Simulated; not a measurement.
# MnSe (Fm-3m): further runs, part 2 of 2

### 3 Single point, BHLYP, collinear spin, ferromagnetic start, 19.22 Å³/atom (volume scaled by 0.94)

Contents of input.yaml:

```yaml
crystal:
  lattice:
    - [0.0, 2.6784741167, 2.6784741167]
    - [2.6784741167, 0.0, 2.6784741167]
    - [2.6784741167, 2.6784741167, 0.0]
  atoms:
    - { symbol: Se, position: [0.5, 0.5, 0.5] }
    - { symbol: Mn, position: [0.0, 0.0, 0.0], spin: 4.0 }
hamiltonian:
  xc: { name: BHLYP }
  pseudopotentials: { kind: paw }
magnetization:
  spin_polarized: true
kpoints:
  mp_grid: { grid: [4, 4, 4] }
scf:
  occupations: { method: fermi_dirac, width: 0.05 }
output:
  forces: true
  stress: true
  eigenvalues: true
```

Potentials or basis: built-in PAW.

On the command line:

```sh
$ dft run input.yaml --threads 2 --pin off --max-ram 5632MiB --backend cpu --events-out ev --progress --plain --runs-dir out
```

Run time: 15 s. Hardware: 2 threads of Arm Neoverse V2, shared host; peak memory 0.6 GiB.

The run converged. Its results:

```yaml
Free_energy: -9382.3106 eV
Pressure: 11.4 GPa
Band_gap_on_the_k_mesh: 3.71 eV, indirect (least direct gap 6.28 eV)
Net_moment: 5.00 μB per cell
Absolute_moment: 5.00 μB per cell
Site_moments: Se +0.13; Mn +4.61 μB
```

Caveat: the k mesh is coarse (spacing up to 0.51 Å⁻¹), so the values aren't converged, least of all with exact exchange; the magnetic or orbital state may not be the lowest; a cell with one magnetic atom can't hold antiferromagnetic order, which such compounds often take; the PAW data sets come from PBE, with cores solved anew for the run's functional, which leaves a small shift of forces and pressure; the thresholds are loose for stress.

### 4 Single point, BHLYP, collinear spin, ferromagnetic start, 19.62 Å³/atom (volume scaled by 0.96)

input.yaml: that of step 3 with these lines changed.

```diff
@@ -2,5 +2,5 @@
   lattice:
-    - [0.0, 2.6784741167, 2.6784741167]
-    - [2.6784741167, 0.0, 2.6784741167]
-    - [2.6784741167, 2.6784741167, 0.0]
+    - [0.0, 2.697337232, 2.697337232]
+    - [2.697337232, 0.0, 2.697337232]
+    - [2.697337232, 2.697337232, 0.0]
   atoms:
```

On the command line:

```sh
$ dft run input.yaml --threads 2 --pin off --max-ram 5632MiB --backend cpu --events-out ev --progress --plain --runs-dir out
```

Wall time 16 s (2 threads of Arm Neoverse V2, shared host); peak memory 0.61 GiB.

The run converged. Its results:

| Property | Result |
| --- | --- |
| Free energy | -9382.3634 eV |
| Pressure | 9.1 GPa |
| Band gap on the k mesh | 3.86 eV, indirect (least direct gap 6.10 eV) |
| Net moment | 5.00 μB per cell |
| Absolute moment | 5.00 μB per cell |
| Site moments | Se +0.13; Mn +4.62 μB |

Caveat: the k mesh is coarse (spacing up to 0.50 Å⁻¹), so the values aren't converged, least of all with exact exchange; the magnetic or orbital state may not be the lowest; a cell with one magnetic atom can't hold antiferromagnetic order, which such compounds often take; the PAW data sets come from PBE, with cores solved anew for the run's functional, which leaves a small shift of forces and pressure; the thresholds are loose for stress.

### 5 Single point, BHLYP, collinear spin, ferromagnetic start, 20.03 Å³/atom (volume scaled by 0.98)

input.yaml: that of step 4 with these lines changed.

```diff
@@ -2,5 +2,5 @@
   lattice:
-    - [0.0, 2.697337232, 2.697337232]
-    - [2.697337232, 0.0, 2.697337232]
-    - [2.697337232, 2.697337232, 0.0]
+    - [0.0, 2.7159401456, 2.7159401456]
+    - [2.7159401456, 0.0, 2.7159401456]
+    - [2.7159401456, 2.7159401456, 0.0]
   atoms:
@@ -21 +21,5 @@
   eigenvalues: true
+  write_density: true
+  write_potential: true
+  elf: true
+  volumetric_format: npy
```

On the command line:

```sh
$ dft run input.yaml --threads 2 --pin off --max-ram 5632MiB --backend cpu --events-out ev --progress --plain --runs-dir out
```

It took 16 s on 2 threads of Arm Neoverse V2, shared host; peak memory 0.6 GiB.

It converged, with:

```
Free energy            : -9382.4046 eV
Pressure               : 7.0 GPa
Band gap on the k mesh : 3.96 eV, indirect (least direct gap 5.93 eV)
Net moment             : 5.00 μB per cell
Absolute moment        : 5.00 μB per cell
Site moments           : Se +0.12; Mn +4.64 μB
```

Caveat: the k mesh is coarse (spacing up to 0.50 Å⁻¹), so the values aren't converged, least of all with exact exchange; the magnetic or orbital state may not be the lowest; a cell with one magnetic atom can't hold antiferromagnetic order, which such compounds often take; the PAW data sets come from PBE, with cores solved anew for the run's functional, which leaves a small shift of forces and pressure; the thresholds are loose for stress.

### 6 Single point, BHLYP, collinear spin, ferromagnetic start, 20.44 Å³/atom

input.yaml: that of step 5 with these lines changed.

```diff
@@ -2,5 +2,5 @@
   lattice:
-    - [0.0, 2.7159401456, 2.7159401456]
-    - [2.7159401456, 0.0, 2.7159401456]
-    - [2.7159401456, 2.7159401456, 0.0]
+    - [0.0, 2.7342916492, 2.7342916492]
+    - [2.7342916492, 0.0, 2.7342916492]
+    - [2.7342916492, 2.7342916492, 0.0]
   atoms:
@@ -21,5 +21 @@
   eigenvalues: true
-  write_density: true
-  write_potential: true
-  elf: true
-  volumetric_format: npy
```

Potentials or basis: built-in PAW.

On the command line:

```sh
$ dft run input.yaml --threads 2 --pin off --max-ram 5632MiB --backend cpu --events-out ev --progress --plain --runs-dir out
```

Wall time 18 s (2 threads of Arm Neoverse V2, shared host); peak memory 0.62 GiB.

It converged, with:

| Item | Value |
| --- | --- |
| Free energy | -9382.4356 eV |
| Pressure | 5.1 GPa |
| Band gap on the k mesh | 3.96 eV, indirect (least direct gap 5.76 eV) |
| Net moment | 5.00 μB per cell |
| Absolute moment | 5.00 μB per cell |
| Site moments | Se +0.12; Mn +4.65 μB |

Caveat: the k mesh is coarse (spacing up to 0.50 Å⁻¹), so the values aren't converged, least of all with exact exchange; the magnetic or orbital state may not be the lowest; a cell with one magnetic atom can't hold antiferromagnetic order, which such compounds often take; the PAW data sets come from PBE, with cores solved anew for the run's functional, which leaves a small shift of forces and pressure; the thresholds are loose for stress.

### 7 Single point, BHLYP, collinear spin, ferromagnetic start, 20.85 Å³/atom (volume scaled by 1.02)

input.yaml: that of step 6 with these lines changed.

```diff
@@ -2,5 +2,5 @@
   lattice:
-    - [0.0, 2.7342916492, 2.7342916492]
-    - [2.7342916492, 0.0, 2.7342916492]
-    - [2.7342916492, 2.7342916492, 0.0]
+    - [0.0, 2.7524000686, 2.7524000686]
+    - [2.7524000686, 0.0, 2.7524000686]
+    - [2.7524000686, 2.7524000686, 0.0]
   atoms:
```

On the command line:

```sh
$ dft run input.yaml --threads 2 --pin off --max-ram 5632MiB --backend cpu --events-out ev --progress --plain --runs-dir out
```

Wall time 20 s (2 threads of Arm Neoverse V2, shared host); peak memory 0.62 GiB.

The run converged. Its results:

```
Free energy            : -9382.4571 eV
Pressure               : 3.4 GPa
Band gap on the k mesh : 3.95 eV, indirect (least direct gap 5.61 eV)
Net moment             : 5.00 μB per cell
Absolute moment        : 5.00 μB per cell
Site moments           : Se +0.12; Mn +4.66 μB
```

Caveat: the k mesh is coarse (spacing up to 0.49 Å⁻¹), so the values aren't converged, least of all with exact exchange; the magnetic or orbital state may not be the lowest; a cell with one magnetic atom can't hold antiferromagnetic order, which such compounds often take; the PAW data sets come from PBE, with cores solved anew for the run's functional, which leaves a small shift of forces and pressure; the thresholds are loose for stress.

### 8 Single point, BHLYP, collinear spin, ferromagnetic start, 21.26 Å³/atom (volume scaled by 1.04)

input.yaml: that of step 7 with these lines changed.

```diff
@@ -2,5 +2,5 @@
   lattice:
-    - [0.0, 2.7524000686, 2.7524000686]
-    - [2.7524000686, 0.0, 2.7524000686]
-    - [2.7524000686, 2.7524000686, 0.0]
+    - [0.0, 2.7702732972, 2.7702732972]
+    - [2.7702732972, 0.0, 2.7702732972]
+    - [2.7702732972, 2.7702732972, 0.0]
   atoms:
```

On the command line:

```sh
$ dft run input.yaml --threads 2 --pin off --max-ram 5632MiB --backend cpu --events-out ev --progress --plain --runs-dir out
```

It took 21 s on 2 threads of Arm Neoverse V2, shared host; peak memory 0.67 GiB.

Results (log left out):

| Item | Value |
| --- | --- |
| Free energy | -9382.4713 eV |
| Pressure | 1.9 GPa |
| Band gap on the k mesh | 3.95 eV, indirect (least direct gap 5.46 eV) |
| Net moment | 5.00 μB per cell |
| Absolute moment | 5.00 μB per cell |
| Site moments | Se +0.11; Mn +4.67 μB |

Caveat: the k mesh is coarse (spacing up to 0.49 Å⁻¹), so the values aren't converged, least of all with exact exchange; the magnetic or orbital state may not be the lowest; a cell with one magnetic atom can't hold antiferromagnetic order, which such compounds often take; the PAW data sets come from PBE, with cores solved anew for the run's functional, which leaves a small shift of forces and pressure; the thresholds are loose for stress.

### 9 Single point, BHLYP, collinear spin, ferromagnetic start, 21.67 Å³/atom (volume scaled by 1.06)

input.yaml: that of step 8 with these lines changed.

```diff
@@ -2,5 +2,5 @@
   lattice:
-    - [0.0, 2.7702732972, 2.7702732972]
-    - [2.7702732972, 0.0, 2.7702732972]
-    - [2.7702732972, 2.7702732972, 0.0]
+    - [0.0, 2.7879188258, 2.7879188258]
+    - [2.7879188258, 0.0, 2.7879188258]
+    - [2.7879188258, 2.7879188258, 0.0]
   atoms:
```

Potentials or basis: built-in PAW.

On the command line:

```sh
$ dft run input.yaml --threads 2 --pin off --max-ram 5632MiB --backend cpu --events-out ev --progress --plain --runs-dir out
```

Wall time 21 s (2 threads of Arm Neoverse V2, shared host); peak memory 0.69 GiB.

The run converged. Its results:

| Item | Value |
| --- | --- |
| Free energy | -9382.4773 eV |
| Pressure | 0.5 GPa |
| Band gap on the k mesh | 3.94 eV, indirect (least direct gap 5.31 eV) |
| Net moment | 5.00 μB per cell |
| Absolute moment | 5.00 μB per cell |
| Site moments | Se +0.11; Mn +4.68 μB |

Caveat: the k mesh is coarse (spacing up to 0.49 Å⁻¹), so the values aren't converged, least of all with exact exchange; the magnetic or orbital state may not be the lowest; a cell with one magnetic atom can't hold antiferromagnetic order, which such compounds often take; the PAW data sets come from PBE, with cores solved anew for the run's functional, which leaves a small shift of forces and pressure; the thresholds are loose for stress.

### 10 Equation of state, BHLYP, collinear spin, ferromagnetic start

No new run: the results of the series are fitted here.

Results:

| Property | Result |
| --- | --- |
| Equilibrium volume | 21.87 Å³/atom (rough: see the caveat) |
| Bulk modulus | 64 GPa (rough) |

Energy against volume, from the lowest point:
```csv
volume (Å³/atom),energy (meV/atom)
19.216,83.36
19.625,56.95
20.034,36.37
20.443,20.84
20.851,10.11
21.260,3.01
21.669,0.00
```

Caveat: the k mesh is coarse (spacing up to 0.50 Å⁻¹), so the values aren't converged, least of all with exact exchange; the potentials were made for another functional, which shifts forces and pressure; the magnetic or orbital state may not be the lowest; the minimum lies near or beyond the end of the volumes run.
